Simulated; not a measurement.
# NiH: moment against volume, part 4 of 4

At what volume does NiH lose its moments? Methods of the runs shown: PAW.

DFT PBE; a Materials Project cell. Earlier steps stand in the parts before.

## 20. Volume scaled by 1.18, PAW

input.yaml

```yaml
crystal:
  lattice:
    - [0.0, 1.942963998, 1.942963998]
    - [1.942963998, 0.0, 1.942963998]
    - [1.942963998, 1.942963998, 0.0]
  atoms:
    - { symbol: Ni, position: [0.0, 0.0, 0.0], spin: 1.5 }
    - { symbol: H, position: [0.5, 0.5, 0.5] }
magnetization:
  spin_polarized: true
kpoints:
  mp_grid: { grid: [13, 13, 13] }
scf:
  occupations: { method: fermi_dirac, width: 0.05 }
  lower_state_search: "off"
hamiltonian:
  xc: pbe
  pseudopotentials: { kind: paw }
output:
  forces: true
  stress: true
  eigenvalues: true
  populations: true
  write_density: true
  write_potential: true
  elf: true
  volumetric_format: npy
```

The run is started by

```
> dft run input.yaml --threads 1 --pin off --max-ram 3072MiB --backend cpu --events-out ev --progress --plain --runs-dir out
```

The program printed:

```text
Engine: dft
Pseudopotentials: kind: paw
Pseudopotential: Ni, paw, valence charge 18, recommended cutoff 420 eV (normal)
Pseudopotential: H, paw, valence charge 1, recommended cutoff 420 eV (normal)
Functional definition: PBE
  parameter kappa = 0.804
  parameter beta = 0.06672455060314922
  exchange = pbe_x(kappa = kappa, mu = beta*pi^2/3)
  correlation = pbe_c(beta = beta)
Crystal: 2 atoms, lattice volume = 14.670 Å³
Basis set: ecut = 420 eV, 283 PW (Γ), exchange–correlation on 40×40×40 points (8 copies of the dense FFT grid, shifted against one another)
Bands: 15, of which v1, the nominal top of the filled ones, is band 10 counted from 1 (9 counted from 0)
Symmetry: 48 space group operations
Space group: Fm-3m (ITA 225), of the structure as read, at distance tolerance 2.4e-5 Å
Magnetic group: BNS 225.116 (UNI 1618), of the structure as read, at distance tolerance 2.4e-5 Å
k-points: 84 of 2197
Non-local potential: Ni, projectors of the file, l = 0: 3, l = 1: 2, l = 2: 3, l = 3: 1
Non-local potential: H, projectors of the file, l = 0: 2, l = 1: 1
PAW form: soft (Blöchl's): semilocal exchange-correlation on the pseudo side does not see the compensation charge
PAW one-centre angular grid: Ni, 590 points (default); XC on 64 Gauss nodes
PAW one-centre angular grid: H, 110 points (default); XC on 64 Gauss nodes
Initial density: superposition of atomic densities (chi_scale 0.1, normalization cell)
Starting moments: Σ|m| = 1.5 μB on 1 of 2 sites
Initial wavefunctions: pseudopotential atomic-orbital guess
Functional: x = pbe(κ = 0.804, μ = 0.2195149727645171), c = pbe(β = 0.06672455060314922)
SCF iter   1: F=—  HF=-5855.367564 eV  |F-HF|=—  |Δ(HF+E_count)|=         —  Δρ=1.44e-1 (↑5.86e-2 ↓1.44e-1)  dr2=7.28e-1  dr2_m=1.31e0  M=0.522 μB ∫|m|=0.601 μB  β_m=0.30  ethr=3.10e-3  ⟨swp⟩=5.5  Hψ=11961  notcnv=0
preconditioner: auto → none  [metal: Δε(μ)=0.041 eV  Ē_g=15.132 eV  σ=0.050 eV  W_gap=0.20  n_scr=8 (ndim 8)  ℏωp=32.2 eV  f_vac=0.000  D(μ)=1.88/eV (n_scr^D=26)  sad-step TF]
SCF iter   2: F=—  HF=-5855.393371 eV  |F-HF|=—  |Δ(HF+E_count)|=   2.58e-2  Δρ=8.66e-2 (↑6.49e-2 ↓8.66e-2)  dr2=7.75e-2  dr2_m=7.59e-1  M=0.483 μB ∫|m|=0.564 μB  β_m=0.30  ethr=3.10e-3  ⟨swp⟩=2.4  Hψ=4838  notcnv=0  defer=176
SCF iter   3: F=—  HF=-5855.438699 eV  |F-HF|=—  |Δ(HF+E_count)|=   4.53e-2  Δρ=6.99e-2 (↑5.27e-2 ↓6.99e-2)  dr2=4.16e-2  dr2_m=5.01e-1  M=0.429 μB ∫|m|=0.506 μB  β_m=0.30  ethr=4.08e-4  ⟨swp⟩=2.0  Hψ=3028  notcnv=0  defer=177
SCF iter   4: F=—  HF=-5855.459785 eV  |F-HF|=—  |Δ(HF+E_count)|=   2.11e-2  Δρ=5.07e-2 (↑4.99e-2 ↓5.07e-2)  dr2=1.28e-3  dr2_m=3.39e-1  M=0.381 μB ∫|m|=0.454 μB  β_m=0.30  ethr=2.19e-4  ⟨swp⟩=2.3  Hψ=3325  notcnv=0  defer=177
SCF iter   5: F=—  HF=-5855.481546 eV  |F-HF|=—  |Δ(HF+E_count)|=   2.18e-2  Δρ=4.21e-2 (↑4.21e-2 ↓4.19e-2)  dr2=7.18e-5  dr2_m=2.37e-1  M=0.336 μB ∫|m|=0.406 μB  β_m=0.30  ethr=6.72e-6  ⟨swp⟩=2.0  Hψ=4098  notcnv=0  defer=177
SCF iter   6: F=—  HF=-5855.497309 eV  |F-HF|=—  |Δ(HF+E_count)|=   1.58e-2  Δρ=3.57e-2 (↑3.57e-2 ↓3.47e-2)  dr2=9.78e-5  dr2_m=1.67e-1  M=0.300 μB ∫|m|=0.364 μB  β_m=0.30  ethr=3.78e-7  ⟨swp⟩=2.0  Hψ=4317  notcnv=0  defer=177
SCF iter   7: F=—  HF=-5855.507912 eV  |F-HF|=—  |Δ(HF+E_count)|=   1.06e-2  Δρ=3.06e-2 (↑3.06e-2 ↓3.04e-2)  dr2=3.59e-5  dr2_m=1.25e-1  M=0.263 μB ∫|m|=0.323 μB  β_m=0.30  ethr=3.78e-7  ⟨swp⟩=2.0  Hψ=4070  notcnv=0  defer=177
SCF iter   8: F=—  HF=-5855.515612 eV  |F-HF|=—  |Δ(HF+E_count)|=   7.70e-3  Δρ=2.68e-2 (↑2.65e-2 ↓2.68e-2)  dr2=1.01e-4  dr2_m=9.56e-2  M=0.229 μB ∫|m|=0.284 μB  β_m=0.30  ethr=1.89e-7  ⟨swp⟩=2.0  Hψ=4057  notcnv=0  defer=177
Mixer restart at iter 8: flushing history
spin-set hold released at iteration 8 (site moments contracting): the magnetisation degrees of freedom join the quasi-Newton model from the next iteration; the mixer history was flushed
SCF iter   9: F=—  HF=-5855.521394 eV  |F-HF|=—  |Δ(HF+E_count)|=   5.78e-3  Δρ=2.37e-2 (↑2.37e-2 ↓2.30e-2)  dr2=6.85e-5  dr2_m=7.32e-2  M=0.200 μB ∫|m|=0.251 μB  β_m=0.31  ethr=1.89e-7  ⟨swp⟩=2.1  Hψ=3676  notcnv=0  defer=177
SCF iter  10: F=—  HF=-5855.536795 eV  |F-HF|=—  |Δ(HF+E_count)|=   1.54e-2  Δρ=1.81e-2 (↑8.86e-3 ↓1.81e-2)  dr2=7.96e-3  dr2_m=2.42e-2  M=0.096 μB ∫|m|=0.129 μB  β_m=0.40  ethr=1.89e-7  ⟨swp⟩=2.6  Hψ=4837  notcnv=0  defer=177
SCF iter  11: F=—  HF=-5855.540359 eV  |F-HF|=—  |Δ(HF+E_count)|=   3.56e-3  Δρ=1.67e-3 (↑1.25e-3 ↓1.67e-3)  dr2=1.56e-4  dr2_m=1.93e-4  M=-0.006 μB ∫|m|=0.007 μB  β_m=0.62  ethr=1.89e-7  ⟨swp⟩=2.8  Hψ=5546  notcnv=0  defer=176
SCF iter  12: F=—  HF=-5855.540681 eV  |F-HF|=—  |Δ(HF+E_count)|=   3.23e-4  Δρ=7.14e-4 (↑5.17e-4 ↓7.14e-4)  dr2=3.58e-5  dr2_m=3.08e-5  M=0.001 μB ∫|m|=0.007 μB  β_m=0.81  ethr=1.89e-7  ⟨swp⟩=2.0  Hψ=4170  notcnv=0  defer=178
SCF iter  13: F=—  HF=-5855.540777 eV  |F-HF|=—  |Δ(HF+E_count)|=   9.60e-5  Δρ=4.20e-4 (↑1.15e-4 ↓4.20e-4)  dr2=8.01e-6  dr2_m=9.11e-6  M=0.002 μB ∫|m|=0.004 μB  β_m=0.84  ethr=1.88e-7  ⟨swp⟩=2.0  Hψ=3021  notcnv=0  defer=178
SCF iter  14: F=—  HF=-5855.540784 eV  |F-HF|=—  |Δ(HF+E_count)|=   6.94e-6  Δρ=9.67e-5 (↑8.72e-5 ↓9.67e-5)  dr2=1.60e-8  dr2_m=1.13e-6  M=0.001 μB ∫|m|=0.001 μB  β_m=0.92  ethr=5.26e-10  ⟨swp⟩=10.3  Hψ=17442  notcnv=0
iter 15 did not close the SCF: its close was put off for a magnetic moment that had not settled (scf_convergence_deferred on its scf_iter line)
SCF iter  15: F=-5855.540785 eV  HF=-5855.540785 eV  |F-HF|=2.19e-9  |Δ(HF+E_count)|=   6.46e-7  Δρ=1.51e-5 (↑8.30e-6 ↓1.51e-5)  dr2=1.06e-8  dr2_m=1.61e-8  M=-0.000 μB ∫|m|=0.000 μB  β_m=0.96  ethr=8.40e-11  ⟨swp⟩=8.4  Hψ=15798  notcnv=0
iter 16 did not close the SCF: its close was put off for a magnetic moment that had not settled (scf_convergence_deferred on its scf_iter line)
SCF iter  16: F=-5855.540785 eV  HF=-5855.540785 eV  |F-HF|=5.55e-11  |Δ(HF+E_count)|=   6.01e-9  Δρ=3.34e-6 (↑2.00e-6 ↓3.34e-6)  dr2=1.68e-10  dr2_m=9.46e-10  M=-0.000 μB ∫|m|=0.000 μB  β_m=0.96  ethr=5.56e-11  ⟨swp⟩=4.6  Hψ=11182  notcnv=0
iter 17 did not close the SCF: its close was put off for a magnetic moment that had not settled (scf_convergence_deferred on its scf_iter line)
SCF iter  17: F=-5855.540785 eV  HF=-5855.540785 eV  |F-HF|=5.46e-12  |Δ(HF+E_count)|=  3.60e-10  Δρ=9.05e-7 (↑9.05e-7 ↓5.50e-7)  dr2=1.49e-11  dr2_m=7.02e-11  M=-0.000 μB ∫|m|=0.000 μB  β_m=0.98  ethr=1.00e-12  ⟨swp⟩=4.0  Hψ=10301  notcnv=0
SCF iter  18: F=-5855.540785 eV  HF=-5855.540785 eV  |F-HF|=9.09e-13  |Δ(HF+E_count)|=  1.82e-11  Δρ=9.74e-9 (↑9.74e-9 ↓9.03e-9)  dr2=4.04e-16  dr2_m=1.16e-14  M=-0.000 μB ∫|m|=0.000 μB  ethr=1.00e-12  ⟨swp⟩=3.5  Hψ=9068  notcnv=0
WARN: the starting moments were not kept: the SCF closed with an absolute magnetisation of 1.3e-7 μB, where they sum to 1.5 μB in size (1 site). That is at most 0.1 of that sum. Measured as dr2_m measures the in/out step, that magnetisation stands 2.9e-14 eV from none, at or under the dr2_threshold of 1.0e-7 eV: it is no larger than a step whose dr2_m would equal this threshold. The system may hold no moment; this SCF shows only that its start led to no more than that. To try another start: raise the starting moments (crystal.atoms[].spin, magnetization.per_species, magnetization.initial_magnetization, or on a non-collinear deck that types none of these the spinor_matrix: blocks that start its atoms; where the total moment is fixed, keep their sum and leave initial_magnetization as it is; typed ones take the place of any that the run laid by itself, positive ones on a crystal's lanthanoids without a Hubbard term where scf.initial_density.shell_occupations: [] is typed) or, if the notice of its spin-set hold's release reads "site moments contracting" or "site moments show no strong build", lengthen the hold (scf.mixing.spin_hold: { on: { confirm: 4 } }). Each may lead to a state that holds a moment. A second SCF, from the converged charge density, with the starting moments and any scf.initial_density.shell_occupations laid on it anew, would have followed, and was not run: the deck does not ask for one (magnetization.retry_lost_moments is false, the default). To let it run, set magnetization.retry_lost_moments: true and run the deck again, where that key's refused combinations let it; where memory then withholds it, that run's warning says so.
SCF 1 converged in 18 iterations: F = -5855.540785 eV  dr2 = 4.04e-16
SCF converged after 18 iterations
Magnetization: -0.0000 μB (9.5000 up, 9.5000 down)
Absolute magnetization: 0.0000 μB (∫|ρ↑−ρ↓|, with the PAW one-centre terms)
Spin contamination: 0.0000 ħ² per cell (⟨S²⟩ above its minimum at these occupations)
Per-site moments (μB) at R_I (Å): [(-9.818743901537715e-8, 0.801472649175), (1.9378436785212512e-8, 0.801472649175)]
Free energy (F): -5855.540785 eV
Harris-Foulkes:  -5855.540785 eV  (|F-HF|=9.09e-13)
Internal energy: -5855.531998 eV  (E = F + TS)
E sigma→0 (E₀):  -5855.536391 eV
Entropy (-TS):   -0.008788 eV (-4.394 meV/atom)
Fermi energy:    14.050252 eV
--- Per-component energies (eV) ---
  E_band       = -345.012040
  E_kinetic    = 295.143370
  E_local      = -3836.631430  (includes V_loc(G=0)·N_el)
  E_nonlocal   = 643.558162
  E_hartree    = 1604.505196
  E_xc         = -92.490554
  E_vxc        = -119.291352  (∫ρ·V_xc dr)
  E_paw        = -1636.119933  (= ΣΔE_a)
  E_vpaw       = -536.801271  (= ΣTr[D̂ρ^β])
  E_aug_tail   = 0.000091  (compensation charges beyond the density's cutoff)
  E_ewald      = -2833.496900
  E_smearing   = -0.008788  (= −TS)
  E_closure    = -0.000000  (closes the sum)
  Σ components = -5855.540785   (vs F -5855.540785, Δ=0.00e0)
--- Forces (eV/Å), atoms counted from 1 ---
  atom   1  Ni    -0.00000000     0.00000000     0.00000000
  atom   2  H      0.00000000     0.00000000     0.00000000
  max |Σ_I F_I| component: 4.60e-31 eV/Å
--- Stress (GPa, compression-positive) ---
      -18.923862       0.000000      -0.000000
       -0.000000     -18.923862       0.000000
       -0.000000       0.000000     -18.923862
  P = ⅓ Tr σ = -18.9239 GPa (-189.239 kbar)
--- Band table (eV; the first three rows and the last of 168) ---
  k-point 0 ↑: bands = ["-88.7277", "-49.1052", "-49.1052", "-49.1052", "2.9769", "12.4231", "12.4231", "12.4231", "13.0885", "13.0885", "27.0007", "33.4590", "33.4590", "33.4590", "34.0659"]
  k-point 1 ↑: bands = ["-88.7272", "-49.1096", "-49.1059", "-49.1059", "3.1505", "12.3737", "12.4582", "12.4582", "13.0684", "13.0684", "26.2103", "32.2905", "33.2706", "33.2706", "34.3433"]
  k-point 2 ↑: bands = ["-88.7259", "-49.1215", "-49.1076", "-49.1076", "3.6644", "12.2274", "12.5238", "12.5238", "13.0484", "13.0484", "24.3284", "30.3030", "32.8966", "32.8966", "35.6008"]
  k-point 83 ↓: bands = ["-88.7165", "-49.1578", "-49.1518", "-49.1333", "8.1563", "11.6701", "11.8293", "12.9303", "13.8055", "16.3510", "18.6551", "19.4984", "21.1886", "33.8229", "37.0932"]
--- Löwdin populations: 2 sites ---
  site symbol       q [e]    m [muB]
     0     Ni     17.5935    -0.0000
     1      H      1.2163     0.0000
  spilling = 0.010010 (of n_electrons = 19.000000)
```

It took 5.4 s on 1 thread of Arm Neoverse V2, shared host; peak memory 0.28 GiB.

Result: total moment 0.00 μB; site moments Ni1 0.00, H2 0.00 μB; pressure -18.92 GPa; no gap.

The fields are shown in the conventional cell of this run's space group, carried over from its grid by interpolation.

Density in a lattice plane of the grid's cell (edges 3.89 and 3.89 Å, at 0.000 of the third edge), which holds Ni and H.

Values in e/Å³, 12 rows by 12 columns:
```
25.10 11.37  1.91  0.37  0.32  0.53  0.80  0.53  0.32  0.37  1.90 11.40
 3.27  1.91  0.60  0.26  0.25  0.32  0.38  0.32  0.25  0.26  0.60  1.90
 0.44  0.37  0.26  0.22  0.26  0.37  0.44  0.37  0.26  0.23  0.26  0.37
 0.38  0.32  0.25  0.26  0.60  1.91  3.27  1.90  0.60  0.26  0.25  0.32
 0.80  0.53  0.32  0.37  1.91 11.37 25.10 11.40  1.90  0.37  0.32  0.53
 1.58  0.80  0.38  0.44  3.27 25.10 60.84 25.10  3.27  0.44  0.38  0.80
 0.80  0.53  0.32  0.37  1.90 11.40 25.10 11.37  1.91  0.37  0.32  0.53
 0.38  0.32  0.25  0.26  0.60  1.90  3.27  1.91  0.60  0.26  0.25  0.32
 0.44  0.37  0.26  0.23  0.26  0.37  0.44  0.37  0.26  0.22  0.26  0.37
 3.27  1.90  0.60  0.26  0.25  0.32  0.38  0.32  0.25  0.26  0.60  1.91
25.10 11.40  1.90  0.37  0.32  0.53  0.80  0.53  0.32  0.37  1.91 11.37
60.84 25.10  3.27  0.44  0.38  0.80  1.58  0.80  0.38  0.44  3.27 25.10
```
Columns run along the first of these edges and rows up along the second, over one cell in 12 and 12 even steps from the bottom left corner. Atoms in the plane (fractional): Ni at (0.00, 0.00), Ni at (0.50, 0.50), H at (0.00, 0.50), H at (0.50, 0.00).

ELF in the same plane.

Values, 12 rows by 12 columns:
```
0.51 0.40 0.23 0.15 0.42 0.81 0.93 0.81 0.41 0.15 0.23 0.40
0.27 0.23 0.17 0.17 0.29 0.42 0.48 0.41 0.29 0.18 0.17 0.23
0.15 0.15 0.17 0.22 0.17 0.15 0.15 0.15 0.18 0.21 0.18 0.15
0.48 0.42 0.29 0.17 0.17 0.23 0.27 0.23 0.17 0.18 0.29 0.41
0.93 0.81 0.42 0.15 0.23 0.40 0.51 0.40 0.23 0.15 0.41 0.81
0.99 0.93 0.48 0.15 0.27 0.51 0.73 0.51 0.27 0.15 0.48 0.93
0.93 0.81 0.41 0.15 0.23 0.40 0.51 0.40 0.23 0.15 0.42 0.81
0.48 0.41 0.29 0.18 0.17 0.23 0.27 0.23 0.17 0.17 0.29 0.42
0.15 0.15 0.18 0.21 0.18 0.15 0.15 0.15 0.17 0.22 0.17 0.15
0.27 0.23 0.17 0.18 0.29 0.41 0.48 0.42 0.29 0.17 0.17 0.23
0.51 0.40 0.23 0.15 0.41 0.81 0.93 0.81 0.42 0.15 0.23 0.40
0.73 0.51 0.27 0.15 0.48 0.93 0.99 0.93 0.48 0.15 0.27 0.51
```
Columns run along the first of these edges and rows up along the second, over one cell in 12 and 12 even steps from the bottom left corner. Atoms in the plane (fractional): Ni at (0.00, 0.00), Ni at (0.50, 0.50), H at (0.00, 0.50), H at (0.50, 0.00).

Both are smooth fields of the valence electrons: close to the nuclei they are not physical.

The highest ELF values outside the cores: 0.99 at H.

## 21. Volume scaled by 1.18, no spin polarisation, PAW

input.yaml: that of step 20 with these lines changed.

```diff
@@ -6,6 +6,4 @@
   atoms:
-    - { symbol: Ni, position: [0.0, 0.0, 0.0], spin: 1.5 }
+    - { symbol: Ni, position: [0.0, 0.0, 0.0] }
     - { symbol: H, position: [0.5, 0.5, 0.5] }
-magnetization:
-  spin_polarized: true
 kpoints:
@@ -22,6 +20 @@
   eigenvalues: true
-  populations: true
-  write_density: true
-  write_potential: true
-  elf: true
-  volumetric_format: npy
```

The run is started by

```
> dft run input.yaml --threads 1 --pin off --max-ram 3072MiB --backend cpu --events-out ev --progress --plain --runs-dir out
```

The program printed, cut to the lines that bear on the results:

```text
[...]
Pseudopotentials: kind: paw
Pseudopotential: Ni, paw, valence charge 18, recommended cutoff 420 eV (normal)
Pseudopotential: H, paw, valence charge 1, recommended cutoff 420 eV (normal)
Functional definition: PBE
[...]
Crystal: 2 atoms, lattice volume = 14.670 Å³
Basis set: ecut = 420 eV, 283 PW (Γ), exchange–correlation on 40×40×40 points (8 copies of the dense FFT grid, shifted against one another)
[...]
  atom   2  H      0.00000000    -0.00000000     0.00000000
[...]
--- Stress (GPa, compression-positive) ---
      -18.923531      -0.000000      -0.000000
        0.000000     -18.923531       0.000000
        0.000000      -0.000000     -18.923531
  P = ⅓ Tr σ = -18.9235 GPa (-189.235 kbar)
--- Band table (eV; the first three rows and the last of 84) ---
  k-point 0: bands = ["-88.7278", "-49.1053", "-49.1053", "-49.1053", "2.9769", "12.4231", "12.4231", "12.4231", "13.0884", "13.0884", "27.0008", "33.4590", "33.4590", "33.4590"]
[...]
```

Wall time 1 s (1 thread of Arm Neoverse V2, shared host); peak memory 0.27 GiB.

Result: pressure -18.92 GPa; no gap.

## 22. All runs together

```
method  volume ×          start  largest site moment (μB)  total moment (μB)  pressure (GPa)  gain by magnetism (meV/atom)
   PAW      0.72        no spin                         –                  –           164.4                             –
   PAW      0.72        moments                      0.00               0.00           164.4                           0.0
   PAW       0.8        no spin                         –                  –            92.4                             –
   PAW       0.8        moments                      0.00               0.00            92.4                           0.0
   PAW       0.8  small moments                      0.00               0.00            92.4                           0.0
   PAW      0.85        no spin                         –                  –            61.9                             –
   PAW      0.85        moments                      0.00               0.00            61.9                           0.0
   PAW       0.9        no spin                         –                  –            38.8                             –
   PAW       0.9        moments                      0.00               0.00            38.8                           0.0
   PAW      0.95        no spin                         –                  –            21.3                             –
   PAW      0.95        moments                      0.00               0.00            21.3                           0.0
   PAW         1        no spin                         –                  –             8.0                             –
   PAW         1        moments                      0.00               0.00             8.0                           0.0
   PAW      1.05        no spin                         –                  –            -2.2                             –
   PAW      1.05        moments                      0.00               0.00            -2.2                           0.0
   PAW       1.1        no spin                         –                  –           -10.0                             –
   PAW       1.1        moments                      0.00               0.00           -10.0                           0.0
   PAW       1.1  small moments                      0.00               0.00           -10.0                           0.0
   PAW      1.18        no spin                         –                  –           -18.9                             –
   PAW      1.18        moments                      0.00               0.00           -18.9                           0.0
```

## 23. Outcome

This closing draws on all 4 parts.

| quantity | value |
| --- | --- |
| total moment at 0.72 (PAW) | 0.00 μB |
| total moment at 1 (PAW) | 0.00 μB |
| total moment at 1.18 (PAW) | 0.00 μB |

**Reading.** By PAW the cell keeps no net moment at any of these volumes.
